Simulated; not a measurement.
## ⁴³Ca fingerprints of the forms of CaBi2O4

All values are calculated (DFT, PBE, plane waves and PAW, scalar-relativistic, 420 eV cutoff), not measured. Q(⁴³Ca) = -40.80 mb, I = 7/2. The cells come from the Materials Project (computed, not necessarily observed phases), with the atoms as given or relaxed (PBE, cell held). Spin–orbit coupling is left out, which moves gradients at and beside heavy atoms (Bi) by some per cent and at some sites by far more.

Question: Rank the structures by their largest ⁴³Ca |C_Q|, smallest first.
A.
CaBi2O4
Space group R3m:H (No. 160); a = 7.0469, c = 17.2922 Å, γ = 120.00°.

```
site  Wyckoff  site symmetry       x       y       z
 Ca1       3a             3m  0.0000  0.0000  0.0021
 Ca2       3a             3m  0.0000  0.0000  0.6253
 Bi3       3a             3m  0.0000  0.0000  0.2477
 Bi4       9b             .m  0.1692  0.8308  0.4567
  O7       9b             .m  0.3138  0.1569  0.5403
 O10       3a             3m  0.0000  0.0000  0.3789
 O11       3a             3m  0.0000  0.0000  0.8663
 O12       9b             .m  0.1529  0.8471  0.7129
```
B.
CaBi2O4
Space group C2/m (No. 12); a = 14.3006, b = 3.5241, c = 11.1828 Å, β = 117.95°.

| site | Wyckoff | site symmetry | x | y | z |
| --- | --- | --- | --- | --- | --- |
| Ca | 4i | m | 0.7486 | 0.0000 | 0.2492 |
| Bi3 | 4i | m | 0.3816 | 0.0000 | 0.1028 |
| Bi4 | 4i | m | 0.8819 | 0.0000 | 0.6005 |
| O7 | 4i | m | 0.0896 | 0.0000 | 0.7602 |
| O8 | 4i | m | 0.5883 | 0.0000 | 0.2620 |
| O11 | 4i | m | 0.7738 | 0.0000 | 0.9055 |
| O12 | 4i | m | 0.2724 | 0.0000 | 0.4049 |

Answer: A (1.05 MHz), B (4.25 MHz).

Cost: of two timed runs behind this (inputs of 14 atoms), the shorter took 32 s of wall time and the longer 9.1 min, on one thread of Arm Neoverse N1 or Intel Xeon Platinum 8375C (Ice Lake). Launch command of the longer: `dft run input.yaml --threads 1 --pin off --max-ram 3072MiB --backend cpu --events-out ev --progress --plain --runs-dir out`. The hosts were shared, and the program was a development build.
